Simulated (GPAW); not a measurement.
# NbAgO3 (Pm-3m) in GPAW: notebook

The runs below take NbAgO3 through band structure, with PBEsol, PBEsol+U.

All numbers are computed with GPAW 26.7.0; they aren't measurements. Logs are shortened: lines on timing, memory, paths and dates and some standing lists are left out, and cuts for length are marked. The log counts tension as positive stress, the text compression.

### Step 1. The crystal as given

The structure is cubic, space group Pm-3m (No. 221). The conventional cell has a = 4.024 Å, b = 4.024 Å, c = 4.024 Å, α = 90.00°, β = 90.00°, γ = 90.00°. Ag (site symmetry m-3m) is surrounded by 12 O at 2.85 Å. Nb (site symmetry m-3m) has 6 O at 2.01 Å as nearest neighbours. O (site symmetry 4/mmm) has 2 Nb at 2.01 Å as nearest neighbours.

The cell comes from a database or a generator and needn't be the stable form of this composition.

### Step 2. Band structure, PBEsol

The input, run.py:

```python
from ase import Atoms
from ase.dft.bandgap import bandgap
from ase.io import write
from ase.units import GPa
from gpaw import GPAW, PW, setup_paths

setup_paths.insert(0, '.')

atoms = Atoms(['Ag', 'Nb', 'O', 'O', 'O'],
              cell=[[4.023986, 0.0, 0.0],
                    [0.0, 4.023986, 0.0],
                    [0.0, 0.0, 4.023986]],
              scaled_positions=[[0.5, 0.5, 0.5],
                                [0.0, 0.0, 0.0],
                                [0.0, 0.0, 0.5],
                                [0.0, 0.5, 0.0],
                                [0.5, 0.0, 0.0]],
              pbc=True)

calc = GPAW(mode=PW(800),
            xc='PBEsol',
            kpts={'size': (7, 7, 7), 'gamma': True},
            occupations={'name': 'fermi-dirac', 'width': 0.05},
            nbands=42,
            convergence={'density': 1e-05, 'energy': 1e-05},
            maxiter=150,
            txt='gpaw.txt')
atoms.calc = calc
energy = atoms.get_potential_energy()
forces = atoms.get_forces()
stress = atoms.get_stress()
calc.write('gs.gpw')
write('result.traj', atoms)
print(f'Energy: {energy:.6f} eV')
print('Forces (eV/A):')
print(forces.round(4))
print('Stress (GPa):', (stress / GPa).round(3))
print('Fermi level:', round(calc.get_fermi_level(), 4), 'eV')
print(f'Gap: {bandgap(calc)[0]:.4f} eV, direct: {bandgap(calc, direct=True)[0]:.4f} eV')

path = atoms.cell.bandpath('GXMGRX,MR', npoints=80, eps=1e-4)
bs_calc = calc.fixed_density(kpts=path, symmetry='off', nbands=60,
                             convergence={'bands': 'CBM+6.0', 'eigenstates': 1e-6}, txt='bands.txt')
bs = bs_calc.band_structure()
bs.write('bs.json')
print(f'Gap on the path: {bandgap(bs_calc)[0]:.4f} eV')
```

Potentials or basis: PAW data sets generated in the run's folder for this functional, pw.

Command:

```sh
gpaw-setup -f PBEsol Ag Nb O
OMP_NUM_THREADS=1 python run.py
```

gpaw.txt:

```text
__  _  _
 | _ |_)|_||  |
 |__||  | ||/\| - 26.7.0

Input parameters:
  mode=PW(ecut=800.0),
  convergence={'density': 1e-05, 'energy': 1e-05},
  kpts=MonkhorstPack(size=(7, 7, 7), gamma=True),
  maxiter=150,
  nbands=42,
  occupations=Occupations(name='fermi-dirac', width=0.05),
  xc=XC(name='PBEsol')

Diagonalizing LCAO Hamiltonian
Converting LCAO to pw mode
   .---------.
  /|         |
 * |         |
 | |         |
 | |   Ag    |
 O .---------.
 |O         /
 Nb---O----*

Atoms  # Å, Bohr magnetons
|   | symbol |        x |        y |        z |    initial magnetic moments |
|---|--------|----------|----------|----------|-----------------------------|
| 0 |     Ag | 2.011993 | 2.011993 | 2.011993 | ( 0.0000,  0.0000,  0.0000) |
| 1 |     Nb | 0.000000 | 0.000000 | 0.000000 | ( 0.0000,  0.0000,  0.0000) |
| 2 |      O | 0.000000 | 0.000000 | 2.011993 | ( 0.0000,  0.0000,  0.0000) |
| 3 |      O | 0.000000 | 2.011993 | 0.000000 | ( 0.0000,  0.0000,  0.0000) |
| 4 |      O | 2.011993 | 0.000000 | 0.000000 | ( 0.0000,  0.0000,  0.0000) |

Unit cell  # Å
| periodic |        x |        y |        z |  lengths |    angles |
|----------|----------|----------|----------|----------|-----------|
|      yes | 4.023986 | 0.000000 | 0.000000 | 4.023986 | 90.000000 |
|      yes | 0.000000 | 4.023986 | 0.000000 | 4.023986 | 90.000000 |
|      yes | 0.000000 | 0.000000 | 4.023986 | 4.023986 | 90.000000 |

Number of symmetries: 48
Symmetry operations  # r_c * U_cc + t_c -> r_c
|    | kind |            matrix            |
|----|------|------------------------------|
|  0 |  E   |  1, 0, 0,  0, 1, 0,  0, 0, 1 |
|  1 |  σ   |  1, 0, 0,  0, 1, 0,  0, 0,-1 |
|  2 |  σ   |  1, 0, 0,  0, 0, 1,  0, 1, 0 |
|  3 |  C4  |  1, 0, 0,  0, 0, 1,  0,-1, 0 |
|  4 |  C4  |  1, 0, 0,  0, 0,-1,  0, 1, 0 |
|  5 |  σ   |  1, 0, 0,  0, 0,-1,  0,-1, 0 |
|  6 |  σ   |  1, 0, 0,  0,-1, 0,  0, 0, 1 |
|  7 |  C2  |  1, 0, 0,  0,-1, 0,  0, 0,-1 |
|  8 |  σ   |  0, 1, 0,  1, 0, 0,  0, 0, 1 |
|  9 |  C2  |  0, 1, 0,  1, 0, 0,  0, 0,-1 |
| 10 |  C3  |  0, 1, 0,  0, 0, 1,  1, 0, 0 |
| 11 |  S6  |  0, 1, 0,  0, 0, 1, -1, 0, 0 |
| 12 |  S6  |  0, 1, 0,  0, 0,-1,  1, 0, 0 |
| 13 |  C3  |  0, 1, 0,  0, 0,-1, -1, 0, 0 |
| 14 |  C4  |  0, 1, 0, -1, 0, 0,  0, 0, 1 |
| 15 |  S4  |  0, 1, 0, -1, 0, 0,  0, 0,-1 |
| 16 |  C3  |  0, 0, 1,  1, 0, 0,  0, 1, 0 |
| 17 |  S6  |  0, 0, 1,  1, 0, 0,  0,-1, 0 |
| 18 |  σ   |  0, 0, 1,  0, 1, 0,  1, 0, 0 |
| 19 |  C4  |  0, 0, 1,  0, 1, 0, -1, 0, 0 |
| 20 |  C2  |  0, 0, 1,  0,-1, 0,  1, 0, 0 |
| 21 |  S4  |  0, 0, 1,  0,-1, 0, -1, 0, 0 |
| 22 |  S6  |  0, 0, 1, -1, 0, 0,  0, 1, 0 |
| 23 |  C3  |  0, 0, 1, -1, 0, 0,  0,-1, 0 |
| 24 |  S6  |  0, 0,-1,  1, 0, 0,  0, 1, 0 |
| 25 |  C3  |  0, 0,-1,  1, 0, 0,  0,-1, 0 |
| 26 |  C4  |  0, 0,-1,  0, 1, 0,  1, 0, 0 |
| 27 |  σ   |  0, 0,-1,  0, 1, 0, -1, 0, 0 |
| 28 |  S4  |  0, 0,-1,  0,-1, 0,  1, 0, 0 |
| 29 |  C2  |  0, 0,-1,  0,-1, 0, -1, 0, 0 |
| 30 |  C3  |  0, 0,-1, -1, 0, 0,  0, 1, 0 |
| 31 |  S6  |  0, 0,-1, -1, 0, 0,  0,-1, 0 |
| 32 |  C4  |  0,-1, 0,  1, 0, 0,  0, 0, 1 |
| 33 |  S4  |  0,-1, 0,  1, 0, 0,  0, 0,-1 |
| 34 |  S6  |  0,-1, 0,  0, 0, 1,  1, 0, 0 |
| 35 |  C3  |  0,-1, 0,  0, 0, 1, -1, 0, 0 |
| 36 |  C3  |  0,-1, 0,  0, 0,-1,  1, 0, 0 |
| 37 |  S6  |  0,-1, 0,  0, 0,-1, -1, 0, 0 |
| 38 |  σ   |  0,-1, 0, -1, 0, 0,  0, 0, 1 |
| 39 |  C2  |  0,-1, 0, -1, 0, 0,  0, 0,-1 |
| 40 |  σ   | -1, 0, 0,  0, 1, 0,  0, 0, 1 |
| 41 |  C2  | -1, 0, 0,  0, 1, 0,  0, 0,-1 |
[... 111 lines left out ...]
      type: gauss
      rc: 0.21  # [Å]
      lmax: 2
    cutoffs:
      filter: 1.17  # [Å]
      core: 0.83  # [Å]
    projectors
    | kind |    occ | energy [eV] | rcut [Å] |
    |------|--------|-------------|----------|
    |   2s |  2.000 |     -23.808 |    0.688 |
    |   2p |  4.000 |      -8.972 |    0.598 |
    |    s |        |       3.404 |    0.688 |
    |    p |        |      18.239 |    0.598 |
    |    d |        |       0.000 |    0.619 |

    Using partial waves for O as LCAO basis

Reference energy: -254479.480385  # eV

eigensolver:
  PPCG
  Converge bands: occupied
  niter=2

density mixing:
  MSR1-Mixer
  Pratt-step length: 0.05
  Maximum mixing coefficient: 0.75
  Old densities: 10
  SVD Regularization: 0.005
  Good broyden scale: 1.0
  Trust region scale: 1.0
  Backstep threshold: 4.0
  History deletion threshold: 6.0
  Fourier metric: weight=20.0, sigma=0.015

occupation numbers:
  Fermi-Dirac:
    width: 0.0500  # eV

poisson solver:
  ecut: 6400.0  # eV

xc functional:
  name: PBEsol with 2 nearest neighbor stencil

convergence criteria:
- Maximum integral of absolute [dens]ity change: 1e-05 electrons / valence electron
- Maximum [total energy] change in last 3 cyles: 1e-05 eV / valence electron
- Maximum integral of absolute [eigenst]ate change: 4e-08 eV^2 / valence electron
maximum number of iterations: 150

SCF iterations
|iter     | |      energy | eigst |  dens |
|---------|-|-------------|-------|-------|
|iter:   1| |  -48.610245 | +0.14 |       |
|iter:   2| |  -46.053746 | -1.75 | -0.88 |
|iter:   3| |  -40.272020 | -0.86 | -0.94 |
|iter:   4| |  -40.018215 | -2.26 | -1.45 |
|iter:   5| |  -40.010507 | -2.64 | -1.73 |
|iter:   6| |  -39.975209 | -3.56 | -2.09 |
|iter:   7| |  -39.973771 | -4.74 | -2.72 |
|iter:   8| |  -39.973744 | -5.68 | -3.23 |
|iter:   9| |  -39.973737c| -6.84 | -3.71 |
|iter:  10| |  -39.973737c| -7.60c| -4.28 |
|iter:  11| |  -39.973737c| -8.66c| -5.11c|

Converged in 11 steps
Energy contributions relative to reference atoms: (reference = -254479.480385)

Energy contributions:
  Kinetic:          18.733166
  Coulomb:         -30.961134
  Zero:              0.337957
  External:          0.000000
  Xc:              -28.083725
  Entropy:          -0.000000
  Spinorbit:         0.000000
  ----------------------------
  Free energy:     -39.973737
  Extrapolated:    -39.973737

dipole moment: (-37.485985, -37.485985, -37.485985)  # |e|*Ang

Fermi level: 5.766
Eigenvalues  # (at kpt = [0.000, 0.000, 0.000])
| band index |      eig [eV] | occ [0-2] |
|------------|---------------|-----------|
|          0 |       -50.127 |     2.000 |
|        ... |               |           |
|         16 |         3.531 |     2.000 |
|         17 |         3.531 |     2.000 |
|         18 |         3.766 |     2.000 |
|         19 |         3.766 |     2.000 |
|         20 |         3.766 |     2.000 |
|         21 |         4.016 |     2.000 |
[... 8 lines left out ...]
|         30 |        16.801 |     0.000 |
|         31 |        16.801 |     0.000 |
|        ... |               |           |
|         41 |        25.877 |     0.000 |

Gap: 1.377 eV
Transition (v -> c):
  (s=0, k=16, n=23, [0.43, 0.43, 0.00]) -> (s=0, k=10, n=24, [0.43, 0.00, 0.00])
Direct/indirect transitions are different
Direct gap: 1.538 eV
Transition at: (s=0, k=10, n=23, [0.43, 0.00, 0.00])

Forces  # eV/Ang
|        x |        y |        z |
|----------|----------|----------|
|  0.00000 |  0.00000 |  0.00000 |  # Ag   0
| -0.00000 | -0.00000 | -0.00000 |  # Nb   1
|  0.00000 |  0.00000 |  0.00000 |  # O    2
| -0.00000 |  0.00000 |  0.00000 |  # O    3
|  0.00000 |  0.00000 |  0.00000 |  # O    4

Stress tensor  # eV/Ang^3
|        x |        y |        z |
|----------|----------|----------|
| 0.070631 | 0.000000 | 0.000000 |
| 0.000000 | 0.070631 | 0.000000 |
| 0.000000 | 0.000000 | 0.070631 |

# Writing to gs.gpw (mode='')
```

stdout:

```text
Energy: -39.973737 eV
Forces (eV/A):
[[ 0.  0.  0.]
 [-0. -0. -0.]
 [ 0.  0.  0.]
 [-0.  0.  0.]
 [ 0.  0.  0.]]
Stress (GPa): [11.316 11.316 11.316  0.     0.     0.   ]
Fermi level: 5.7656 eV
Gap: 1.3770 eV, direct: 1.5377 eV
Gap on the path: 1.2980 eV
```

bands.txt:

```text
Diagonalizing LCAO Hamiltonian
Converting LCAO to pw mode
convergence criteria:
- Maximum integral of absolute [eigenst]ate change: 1e-06 eV^2 / valence electron
maximum number of iterations: 150

SCF iterations
|iter     | |      energy | eigst |  dens |
|---------|-|-------------|-------|-------|
|iter:   1| |             | +0.91 |       |
[... 85 lines left out ...]
         [0.5       , 0.5       , 0.18181818],
         [0.5       , 0.5       , 0.22727273],
         [0.5       , 0.5       , 0.27272727],
         [0.5       , 0.5       , 0.31818182],
         [0.5       , 0.5       , 0.36363636],
         [0.5       , 0.5       , 0.40909091],
         [0.5       , 0.5       , 0.45454545],
         [0.5       , 0.5       , 0.5       ]])),
  maxiter=150,
  nbands=60,
  occupations=Occupations(name='fermi-dirac', width=0.05),
  symmetry=Symmetry(point_group=False, time_reversal=False),
  xc=XC(name='PBEsol')
```

Run time: 2.7 min. Hardware: 1 thread of Arm Neoverse V2, shared host; peak memory 0.62 GiB.

Results:

```
Free energy             : -39.9737 eV
Pressure                : -11.3 GPa
Band gap on the k mesh  : 1.38 eV, indirect (least direct gap 1.54 eV)
Band gap along the path : 1.30 eV, indirect (least direct gap 1.49 eV)
```

Levels at the corners of the path, in eV from the valence-band top:
```csv
point,band 21,band 22,band 23,band 24,band 25,band 26,band 27,band 28
Γ,-1.35,-1.10,-1.10,-1.10,1.45,1.45,1.45,1.58
X,-1.37,-0.26,-0.20,-0.20,1.30,3.75,3.75,4.75
M,-1.28,-0.61,-0.61,0.00,3.79,3.79,4.61,5.32
Γ,-1.35,-1.10,-1.10,-1.10,1.45,1.45,1.45,1.58
R,-1.27,-0.31,-0.31,-0.31,3.29,4.83,4.83,4.83
X,-1.37,-0.26,-0.20,-0.20,1.30,3.75,3.75,4.75
M,-1.28,-0.61,-0.61,0.00,3.79,3.79,4.61,5.32
R,-1.27,-0.31,-0.31,-0.31,3.29,4.83,4.83,4.83
```

### Step 3. Band structure, PBEsol+U

Edit run.py of step 2 so:

```diff
@@ -23,2 +23,3 @@
             occupations={'name': 'fermi-dirac', 'width': 0.05},
+            setups={'Ag': ':d,1.0'},
             nbands=42,
```

Potentials or basis: PAW data sets generated in the run's folder for this functional, pw.

Command:

```sh
gpaw-setup -f PBEsol Ag Nb O
OMP_NUM_THREADS=1 python run.py
```

gpaw.txt:

```text
__  _  _
 | _ |_)|_||  |
 |__||  | ||/\| - 26.7.0

Input parameters:
  mode=PW(ecut=800.0),
  convergence={'density': 1e-05, 'energy': 1e-05},
  kpts=MonkhorstPack(size=(7, 7, 7), gamma=True),
  maxiter=150,
  nbands=42,
  occupations=Occupations(name='fermi-dirac', width=0.05),
  setups={'Ag': ':d,1.0'},
  xc=XC(name='PBEsol')

Diagonalizing LCAO Hamiltonian
Converting LCAO to pw mode
   .---------.
  /|         |
 * |         |
 | |         |
 | |   Ag    |
 O .---------.
 |O         /
 Nb---O----*

Atoms  # Å, Bohr magnetons
|   | symbol |        x |        y |        z |    initial magnetic moments |
|---|--------|----------|----------|----------|-----------------------------|
| 0 |     Ag | 2.011993 | 2.011993 | 2.011993 | ( 0.0000,  0.0000,  0.0000) |
| 1 |     Nb | 0.000000 | 0.000000 | 0.000000 | ( 0.0000,  0.0000,  0.0000) |
| 2 |      O | 0.000000 | 0.000000 | 2.011993 | ( 0.0000,  0.0000,  0.0000) |
| 3 |      O | 0.000000 | 2.011993 | 0.000000 | ( 0.0000,  0.0000,  0.0000) |
| 4 |      O | 2.011993 | 0.000000 | 0.000000 | ( 0.0000,  0.0000,  0.0000) |

Unit cell  # Å
| periodic |        x |        y |        z |  lengths |    angles |
|----------|----------|----------|----------|----------|-----------|
|      yes | 4.023986 | 0.000000 | 0.000000 | 4.023986 | 90.000000 |
|      yes | 0.000000 | 4.023986 | 0.000000 | 4.023986 | 90.000000 |
|      yes | 0.000000 | 0.000000 | 4.023986 | 4.023986 | 90.000000 |

Number of symmetries: 48
Symmetry operations  # r_c * U_cc + t_c -> r_c
|    | kind |            matrix            |
|----|------|------------------------------|
|  0 |  E   |  1, 0, 0,  0, 1, 0,  0, 0, 1 |
[... 213 lines left out ...]
|iter:   4| |  -40.045075 | -2.27 | -1.46 |
|iter:   5| |  -40.035577 | -2.65 | -1.73 |
|iter:   6| |  -40.002691 | -3.60 | -2.10 |
|iter:   7| |  -40.001220 | -4.73 | -2.73 |
|iter:   8| |  -40.001207 | -5.77 | -3.26 |
|iter:   9| |  -40.001202c| -6.88 | -3.74 |
|iter:  10| |  -40.001202c| -7.69c| -4.33 |
|iter:  11| |  -40.001201c| -8.66c| -5.11c|

Converged in 11 steps
Energy contributions relative to reference atoms: (reference = -254479.480385)

Energy contributions:
  Kinetic:          23.740673
  Coulomb:         -35.312782
  Zero:              0.281859
  External:          0.000000
  Xc:              -28.710951
  Entropy:          -0.000000
  Spinorbit:         0.000000
  ----------------------------
  Free energy:     -40.001202
  Extrapolated:    -40.001201

dipole moment: (-37.485626, -37.485626, -37.485626)  # |e|*Ang

Fermi level: 5.713
Eigenvalues  # (at kpt = [0.000, 0.000, 0.000])
| band index |      eig [eV] | occ [0-2] |
|------------|---------------|-----------|
|          0 |       -50.152 |     2.000 |
|        ... |               |           |
|         16 |         3.236 |     2.000 |
|         17 |         3.236 |     2.000 |
|         18 |         3.749 |     2.000 |
|         19 |         3.749 |     2.000 |
|         20 |         3.749 |     2.000 |
|         21 |         3.998 |     2.000 |
[... 8 lines left out ...]
|         30 |        16.839 |     0.000 |
|         31 |        16.839 |     0.000 |
|        ... |               |           |
|         41 |        25.890 |     0.000 |

Gap: 1.424 eV
Transition (v -> c):
  (s=0, k=16, n=23, [0.43, 0.43, 0.00]) -> (s=0, k=10, n=24, [0.43, 0.00, 0.00])
Direct/indirect transitions are different
Direct gap: 1.680 eV
Transition at: (s=0, k=10, n=23, [0.43, 0.00, 0.00])

Forces  # eV/Ang
|        x |        y |        z |
|----------|----------|----------|
|  0.00000 |  0.00000 |  0.00000 |  # Ag   0
| -0.00000 | -0.00000 | -0.00000 |  # Nb   1
| -0.00000 |  0.00000 |  0.00000 |  # O    2
| -0.00000 |  0.00000 |  0.00000 |  # O    3
|  0.00000 | -0.00000 |  0.00000 |  # O    4

Stress tensor  # eV/Ang^3
|        x |        y |        z |
|----------|----------|----------|
| 0.070583 | 0.000000 | 0.000000 |
| 0.000000 | 0.070583 | 0.000000 |
| 0.000000 | 0.000000 | 0.070583 |

# Writing to gs.gpw (mode='')
```

It took 2.7 min on 1 thread of Arm Neoverse V2, shared host; peak memory 0.62 GiB.

What came out:

| Item | Value |
| --- | --- |
| Free energy | -40.0012 eV |
| Pressure | -11.3 GPa |
| Band gap on the k mesh | 1.42 eV, indirect (least direct gap 1.68 eV) |
| Band gap along the path | 1.34 eV, indirect (least direct gap 1.64 eV) |

Levels at the corners of the path, in eV from the valence-band top:
```tsv
point	band 22	band 23	band 24	band 25	band 26	band 27
Γ	-1.04	-1.04	-1.04	1.48	1.48	1.48
X	-0.36	-0.29	-0.29	1.34	3.80	3.80
M	-0.79	-0.79	0.00	3.83	3.83	4.69
Γ	-1.04	-1.04	-1.04	1.48	1.48	1.48
R	-0.26	-0.26	-0.26	3.43	4.88	4.88
X	-0.36	-0.29	-0.29	1.34	3.80	3.80
M	-0.79	-0.79	0.00	3.83	3.83	4.69
R	-0.26	-0.26	-0.26	3.43	4.88	4.88
```

Caveat: the mesh misses the band edges, which the band path finds closer together.

### Step 4. Band structure, PBEsol+U

Edit run.py of step 3 so:

```diff
@@ -23,3 +23,3 @@
             occupations={'name': 'fermi-dirac', 'width': 0.05},
-            setups={'Ag': ':d,1.0'},
+            setups={'Ag': ':d,2.0'},
             nbands=42,
```

Command:

```sh
gpaw-setup -f PBEsol Ag Nb O
OMP_NUM_THREADS=1 python run.py
```

Wall time 2.6 min (1 thread of Arm Neoverse V2, shared host); peak memory 0.62 GiB.

Results (log left out):

| Item | Value |
| --- | --- |
| Free energy | -40.0454 eV |
| Pressure | -11.3 GPa |
| Band gap on the k mesh | 1.46 eV, indirect (least direct gap 1.81 eV) |
| Band gap along the path | 1.38 eV, indirect (least direct gap 1.77 eV) |

Levels at the corners of the path, in eV from the valence-band top:
| point | band 21 | band 22 | band 23 | band 24 | band 25 | band 26 | band 27 | band 28 |
| --- | --- | --- | --- | --- | --- | --- | --- | --- |
| Γ | -1.25 | -1.01 | -1.01 | -1.01 | 1.50 | 1.50 | 1.50 | 1.80 |
| X | -1.49 | -0.45 | -0.39 | -0.39 | 1.38 | 3.84 | 3.84 | 4.95 |
| M | -1.75 | -0.97 | -0.97 | 0.00 | 3.87 | 3.87 | 4.75 | 5.50 |
| Γ | -1.25 | -1.01 | -1.01 | -1.01 | 1.50 | 1.50 | 1.50 | 1.80 |
| R | -1.79 | -0.22 | -0.22 | -0.22 | 3.54 | 4.92 | 4.92 | 4.92 |
| X | -1.49 | -0.45 | -0.39 | -0.39 | 1.38 | 3.84 | 3.84 | 4.95 |
| M | -1.75 | -0.97 | -0.97 | 0.00 | 3.87 | 3.87 | 4.75 | 5.50 |
| R | -1.79 | -0.22 | -0.22 | -0.22 | 3.54 | 4.92 | 4.92 | 4.92 |

Caveat: the mesh misses the band edges, which the band path finds closer together.

### Step 5. The runs side by side

| level | U | gap on the mesh (eV) | pressure (GPa) |
| --- | --- | --- | --- |
| PBEsol | - | 1.38 | -11.3 |
| PBEsol+U | Ag d U = 1 eV | 1.42 | -11.3 |
| PBEsol+U | Ag d U = 2 eV | 1.46 | -11.3 |

Alike in all rows: task band structure; potentials or basis PAW data sets generated in the run's folder for this functional, pw; no spin polarisation; cell as given; k mesh 7 × 7 × 7; cutoff (eV) 800; smearing fermi-dirac 0.05 eV.

On the cell as given the gap runs from 1.30 eV (PBEsol) to 1.38 eV (PBEsol+U).

Caveats: the mesh misses the band edges, which the band path finds closer together (some runs).

Total energies depend on the potentials used, so only differences within one code and one set of settings carry meaning.
